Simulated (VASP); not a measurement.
# TaC: phonon dispersion from a supercell

TaC, Fm-3m (no. 225), 2 atoms in the cell. LDA, phonon dispersion from a supercell; PAW potentials Ta_pv, C (LDA set).

Geometry: relaxed with this functional; Supercell: 3 × 3 × 3.

## Input

INCAR.step1:
```
PREC = Accurate ; ENCUT = 640
EDIFF = 1E-7 ; ISMEAR = 1
SIGMA = 0.2 ; LREAL = False
LASPH = True ; ALGO = Normal
NELM = 120 ; LWAVE = False
LCHARG = False ; GGA = CA
LPHON_DISPERSION = True ; PHON_NWRITE = -2
KPAR = 2 ; IBRION = 6
NFREE = 2 ; POTIM = 0.015
NSW = 1 ; ISIF = 2
```

INCAR.step2, as INCAR.step1 but for:
```
+ CHECKPOINT_FD = CONTINUE
+ PHON_DOS = 1
```

KPOINTS:
```
Automatic mesh
0
Gamma
  5 5 5
  0 0 0
```

QPOINTS.step1:
```
path GXWKGLUWLK,UX
8
line-mode
reciprocal
 0.0000000000  0.0000000000  0.0000000000  G
 0.5000000000  0.0000000000  0.5000000000  X

 0.5000000000  0.0000000000  0.5000000000  X
 0.5000000000  0.2500000000  0.7500000000  W

 0.5000000000  0.2500000000  0.7500000000  W
 0.3750000000  0.3750000000  0.7500000000  K

 0.3750000000  0.3750000000  0.7500000000  K
 0.0000000000  0.0000000000  0.0000000000  G

 0.0000000000  0.0000000000  0.0000000000  G
 0.5000000000  0.5000000000  0.5000000000  L

 0.5000000000  0.5000000000  0.5000000000  L
 0.6250000000  0.2500000000  0.6250000000  U

 0.6250000000  0.2500000000  0.6250000000  U
 0.5000000000  0.2500000000  0.7500000000  W

 0.5000000000  0.2500000000  0.7500000000  W
 0.5000000000  0.5000000000  0.5000000000  L

 0.5000000000  0.5000000000  0.5000000000  L
 0.3750000000  0.3750000000  0.7500000000  K

 0.6250000000  0.2500000000  0.6250000000  U
 0.5000000000  0.0000000000  0.5000000000  X
```

QPOINTS.step2:
```
q mesh
0
Gamma
  14 14 14
  0 0 0
```

POSCAR:
```
CTa
 1.0000000000000000
     0.0000000000000000    6.6310939791451018    6.6310939791451018
     6.6310939791451018    0.0000000000000000    6.6310939791451018
     6.6310939791451018    6.6310939791451018    0.0000000000000000
 Ta  C
  27  27
Direct
  0.0000000000000000  0.0000000000000000 -0.0000000000000000
  0.0000000000000000  0.0000000000000000  0.3333333333333333
  0.0000000000000000  0.0000000000000000  0.6666666666666666
  0.0000000000000000  0.3333333333333333 -0.0000000000000000
  0.0000000000000000  0.3333333333333333  0.3333333333333333
  0.0000000000000000  0.3333333333333333  0.6666666666666666
  0.0000000000000000  0.6666666666666666 -0.0000000000000000
  0.0000000000000000  0.6666666666666666  0.3333333333333333
  0.0000000000000000  0.6666666666666666  0.6666666666666666
  0.3333333333333333  0.0000000000000000 -0.0000000000000000
  0.3333333333333333  0.0000000000000000  0.3333333333333333
  0.3333333333333333  0.0000000000000000  0.6666666666666666
  0.3333333333333333  0.3333333333333333 -0.0000000000000000
  0.3333333333333333  0.3333333333333333  0.3333333333333333
  0.3333333333333333  0.3333333333333333  0.6666666666666666
  0.3333333333333333  0.6666666666666666 -0.0000000000000000
  0.3333333333333334  0.6666666666666666  0.3333333333333333
  0.3333333333333333  0.6666666666666666  0.6666666666666666
  0.6666666666666666  0.0000000000000000 -0.0000000000000000
  0.6666666666666666  0.0000000000000000  0.3333333333333333
  0.6666666666666666  0.0000000000000000  0.6666666666666666
  0.6666666666666666  0.3333333333333333 -0.0000000000000000
  0.6666666666666666  0.3333333333333334  0.3333333333333333
  0.6666666666666666  0.3333333333333333  0.6666666666666666
  0.6666666666666666  0.6666666666666666 -0.0000000000000000
  0.6666666666666666  0.6666666666666666  0.3333333333333333
  0.6666666666666666  0.6666666666666666  0.6666666666666666
  0.1666666666666667  0.1666666666666667  0.1666666666666667
  0.1666666666666667  0.1666666666666667  0.5000000000000000
  0.1666666666666667  0.1666666666666667  0.8333333333333333
  0.1666666666666667  0.4999999999999999  0.1666666666666666
  0.1666666666666669  0.5000000000000002  0.4999999999999998
  0.1666666666666665  0.4999999999999998  0.8333333333333335
  0.1666666666666666  0.8333333333333330  0.1666666666666667
  0.1666666666666667  0.8333333333333333  0.5000000000000000
  0.1666666666666667  0.8333333333333333  0.8333333333333333
  0.4999999999999998  0.1666666666666667  0.1666666666666667
  0.5000000000000002  0.1666666666666669  0.4999999999999998
  0.4999999999999998  0.1666666666666665  0.8333333333333335
  0.4999999999999999  0.4999999999999999  0.1666666666666666
  0.5000000000000000  0.5000000000000000  0.4999999999999999
  0.5000000000000000  0.5000000000000000  0.8333333333333330
  0.4999999999999999  0.8333333333333334  0.1666666666666666
  0.4999999999999998  0.8333333333333333  0.5000000000000000
  0.4999999999999996  0.8333333333333330  0.8333333333333334
  0.8333333333333330  0.1666666666666666  0.1666666666666667
  0.8333333333333333  0.1666666666666667  0.5000000000000000
  0.8333333333333333  0.1666666666666667  0.8333333333333333
  0.8333333333333334  0.4999999999999999  0.1666666666666666
  0.8333333333333335  0.5000000000000000  0.4999999999999999
  0.8333333333333333  0.4999999999999998  0.8333333333333333
  0.8333333333333333  0.8333333333333333  0.1666666666666667
  0.8333333333333333  0.8333333333333333  0.5000000000000000
  0.8333333333333333  0.8333333333333333  0.8333333333333333
```

Commands (each step's output is kept before the next begins):
```
cat potpaw_LDA.64/Ta_pv/POTCAR potpaw_LDA.64/C/POTCAR > POTCAR
cp INCAR.step1 INCAR
cp QPOINTS.step1 QPOINTS
mpirun -np 8 vasp_std > vasp.out
cp INCAR.step2 INCAR
cp QPOINTS.step2 QPOINTS
mpirun -np 8 vasp_std > vasp.out
```

## Result

- Vibrational free energy at 300 K (eV/atom): 0.0374
- Highest frequency (cm⁻¹): 711
- Zero-point energy (eV/atom): 0.0698
- Vibrational entropy at 300 K (k_B/atom): 2.573

Frequencies at the special points (cm⁻¹):

| point | branches |
|---|---|
| X | 91, 124, 124, 567, 574, 574 |
| W | 100, 157, 157, 592, 592, 638 |
| K | 123, 134, 153, 588, 614, 619 |
| L | 118, 118, 192, 646, 646, 711 |
| U | 123, 134, 153, 588, 614, 619 |

Harmonic vibrations by temperature:

| K | free energy (meV/atom) | entropy (k_B/atom) | C_V (k_B/atom) |
|---|---|---|---|
| 0 | 69.8 | 0.000 | 0.000 |
| 50 | 69.6 | 0.205 | 0.536 |
| 100 | 67.5 | 0.793 | 1.132 |
| 200 | 56.2 | 1.772 | 1.744 |
| 300 | 37.4 | 2.573 | 2.203 |
| 400 | 12.2 | 3.248 | 2.478 |
| 600 | -53.4 | 4.311 | 2.739 |
| 800 | -134.9 | 5.115 | 2.846 |
| 1000 | -228.8 | 5.757 | 2.899 |

Limits: the cell was relaxed beforehand at a higher cutoff and on a dense mesh; whether these settings would do for relaxing it wasn't tried; k meshes are divided by the supercell and rounded up, and q points that don't fit into a supercell are interpolated.

VASP 6.6.1 took 3787 s on 8 cores (Intel Xeon 6975P-C (Granite Rapids)), a shared host.
